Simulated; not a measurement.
Crystal: TaS2.

```
CELL_PARAMETERS angstrom
1.66881 0.96349 6.32841
-1.66881 0.96349 6.32841
0.00000 -1.92698 6.32841
ATOMIC_POSITIONS crystal
Ta 0.16675 0.16675 0.16675
S 0.41845 0.41845 0.41845
S 0.58181 0.58181 0.58181
```

Measurements of this composition are mostly on another form, of space group No. 194.

Below is the output of the program for this cell. Logs are shortened: lines on timing, memory, paths and dates and some standing lists are left out, and cuts for length are marked.

```text
Warning: RAYON_NUM_THREADS=2 ignored (pool sized by the plan → 2); use --threads N
basis.fft_grid_basis auto: the FFT boxes are laid along the combinations [[1, 0, -1], [0, 1, -1], [0, 0, 1]] of the cell's own vectors, 3.338, 3.338 and 6.615 Å long. The dense box has 24×24×45 points. Along the cell's own vectors, as sized, it would have 45×45×45, 3.52 times as many. Of the 6 symmetry operations that the crystal satisfies within crystal.symmetry.tolerance (time reversal apart; of a slab, those that keep its plane) the dense box along the cell's own vectors carries 6, and the one as laid loses 4 of those. basis.fft_grid_basis: typed keeps the cell's own vectors: state it where this run's energies or levels are differenced outside the engine with another run's, or held beside a run that keeps those vectors.
Engine: dft, x86_64-unknown-linux-gnu
Pseudopotentials: kind: paw
Pseudopotential: Ta, paw, valence charge 13, recommended cutoff 420 eV (normal), Ta.paw
Pseudopotential: S, paw, valence charge 6, recommended cutoff 420 eV (normal), S.paw
Functional definition: PBE
  parameter kappa = 0.804
  parameter beta = 0.06672455060314922
  exchange = pbe_x(kappa = kappa, mu = beta*pi^2/3)
  correlation = pbe_c(beta = beta)
Crystal: 3 atoms, lattice volume = 61.052 Å³
Basis set: ecut = 420 eV, 1215 PW (Γ), FFT grids on a1−a3, a2−a3, a3, exchange–correlation on 48×48×90 points (8 copies of the dense FFT grid, shifted against one another)
Bands: 17, of which v1, the nominal top of the filled ones, is band 13 counted from 1 (12 counted from 0)
Symmetry: 6 space group operations
Space group: R3m (ITA 160), of the structure as read, at distance tolerance 3.9e-5 Å
k-points: 85 of 729 (time reversal used)
Non-local potential: Ta, projectors of the file, l = 0: 3, l = 1: 2, l = 2: 2, l = 3: 1
Non-local potential: S, projectors of the file, l = 0: 2, l = 1: 2, l = 2: 2
PAW form: soft (Blöchl's): semilocal exchange-correlation on the pseudo side does not see the compensation charge
PAW one-centre angular grid: Ta, 590 points (default); XC on 64 Gauss nodes
PAW one-centre angular grid: S, 110 points (default); XC on 64 Gauss nodes
Initial density: superposition of atomic densities (neutral atoms: chi_scale 0, normalization atom), corrected by the library's trained network
Initial wavefunctions: pseudopotential atomic-orbital guess
Functional: x = pbe(κ = 0.804, μ = 0.2195149727645171), c = pbe(β = 0.06672455060314922)
SCF iter   1: F=—  HF=-11739.545894 eV  |F-HF|=—  |Δ(HF+E_count)|=         —  Δρ=3.28e-3  dr2=2.27e-3  ethr=1.77e-3  ⟨swp⟩=6.0  Hψ=8535  notcnv=0
preconditioner: auto → LDOS  [metal: Δε(μ)=0.014 eV  Ē_g=8.729 eV  σ=0.025 eV  W_gap=0.30  n_scr=16 (ndim 8)  ℏωp=19.6 eV  f_vac=0.029  D(μ)=4.19/eV (n_scr^D=42)  β→1.0]
SCF iter   2: F=—  HF=-11739.550393 eV  |F-HF|=—  |Δ(HF+E_count)|=   4.50e-3  Δρ=6.76e-4  dr2=2.68e-4  ethr=9.09e-6  ⟨swp⟩=2.0  Hψ=3217  notcnv=0  defer=39
SCF iter   3: F=—  HF=-11739.550429 eV  |F-HF|=—  |Δ(HF+E_count)|=   3.61e-5  Δρ=2.97e-4  dr2=8.27e-5  ethr=1.07e-6  ⟨swp⟩=2.6  Hψ=2472  notcnv=0  defer=39
SCF iter   4: F=—  HF=-11739.550305 eV  |F-HF|=—  |Δ(HF+E_count)|=   1.24e-4  Δρ=1.06e-4  dr2=5.81e-6  ethr=3.31e-7  ⟨swp⟩=2.0  Hψ=1930  notcnv=0  defer=39
SCF iter   5: F=—  HF=-11739.550306 eV  |F-HF|=—  |Δ(HF+E_count)|=   8.48e-7  Δρ=2.90e-5  dr2=8.86e-7  ethr=2.32e-8  ⟨swp⟩=2.6  Hψ=2241  notcnv=0  defer=39
SCF iter   6: F=-11739.550306 eV  HF=-11739.550306 eV  |F-HF|=3.45e-8  |Δ(HF+E_count)|=   2.35e-8  Δρ=6.52e-6  dr2=5.30e-8  ethr=4.00e-10  ⟨swp⟩=5.4  Hψ=6508  notcnv=0
SCF 1 converged in 6 iterations: F = -11739.550306 eV  dr2 = 5.30e-8
  greatest PAW one-centre occupation: 0.999 electrons in one spin orbital (limit 2), on the Ta atom at site 0 (counted from 0), in its partial waves of l = 0
SCF converged after 6 iterations
Free energy (F): -11739.550306 eV
Harris-Foulkes:  -11739.550306 eV  (|F-HF|=3.45e-8)
Internal energy: -11739.549069 eV  (E = F + TS)
E sigma→0 (E₀):  -11739.549687 eV
Entropy (-TS):   -0.001237 eV (-0.412 meV/atom)
Fermi energy:    8.815244 eV
--- Per-component energies (eV) ---
  E_band       = -209.246893
  E_kinetic    = 580.182492
  E_local      = -1584.437510  (includes V_loc(G=0)·N_el)
  E_nonlocal   = 71.148833
  E_hartree    = 613.243830
  E_xc         = -413.185962
  E_vxc        = -379.578214  (∫ρ·V_xc dr)
  E_paw        = -9597.244289  (= ΣΔE_a)
  E_vpaw       = -123.045750  (= ΣTr[D̂ρ^β])
  E_aug_tail   = 0.000160  (compensation charges beyond the density's cutoff)
  E_ewald      = -1409.256625
  E_smearing   = -0.001237  (= −TS)
  E_closure    = -0.000000  (closes the sum)
  Σ components = -11739.550306   (vs F -11739.550306, Δ=0.00e0)
--- Forces (eV/Å), atoms counted from 1 ---
  atom   1  Ta     0.00000000     0.00000000     0.00064457
  atom   2  S      0.00000000     0.00000000    -0.19429016
  atom   3  S      0.00000000    -0.00000000     0.19344004
  max |Σ_I F_I| component: 2.06e-4 eV/Å
--- Stress (GPa, compression-positive) ---
        0.733656       0.000000       0.000000
        0.000000       0.733656      -0.000000
        0.000000      -0.000000       2.594849
  P = ⅓ Tr σ = 1.3541 GPa (13.541 kbar)
--- Band table (eV; the first three rows and the last of 85) ---
  k-point 0: bands = ["-59.0989", "-25.6172", "-25.5071", "-25.5071", "-5.2787", "-3.4726", "2.8703", "6.3643", "6.3643", "7.4822", "7.4822", "8.3501", "9.6136", "12.0679", "12.0679", "12.2871", "12.2871"]
  k-point 1: bands = ["-59.0973", "-25.6105", "-25.5428", "-25.5153", "-5.1067", "-3.4344", "3.0867", "5.8702", "6.5196", "6.9536", "7.2144", "8.3932", "9.5437", "11.8983", "12.1233", "12.1807", "12.4281"]
  k-point 2: bands = ["-59.0933", "-25.6318", "-25.5934", "-25.5359", "-4.6428", "-3.3313", "3.6127", "4.9218", "6.0249", "6.6669", "6.9119", "8.1184", "9.0567", "11.6880", "12.0568", "12.5811", "13.1303"]
  k-point 84: bands = ["-59.0973", "-25.6105", "-25.5428", "-25.5153", "-4.9606", "-3.6986", "3.8905", "5.8476", "6.2309", "6.4977", "7.2513", "7.5533", "9.9920", "12.0441", "12.0735", "12.2912", "12.4997"]
```

What input gives this log?

Single point with PBE, no spin polarisation. The files as run (others can give the same):

input.yaml
```yaml
crystal:
  lattice:
    - [1.6688130158, 0.9634896439, 6.328413583]
    - [-1.6688130158, 0.9634896439, 6.328413583]
    - [0.0, -1.9269792878, 6.328413583]
  atoms:
    - { symbol: Ta, position: [0.16674899, 0.16674899, 0.16674899] }
    - { symbol: S, position: [0.41844593, 0.41844593, 0.41844593] }
    - { symbol: S, position: [0.58180508, 0.58180508, 0.58180508] }
hamiltonian:
  xc: pbe
  pseudopotentials: { kind: paw }
kpoints:
  mp_grid: { grid: [9, 9, 9] }
scf:
  occupations: { method: gaussian, width: 0.025 }
output:
  forces: true
  stress: true
  eigenvalues: true
```

Potentials or basis: built-in PAW.
Command:
```sh
$ dft run input.yaml --threads 2 --pin off --max-ram 5632MiB --backend cpu --events-out ev --progress --plain --runs-dir out
```
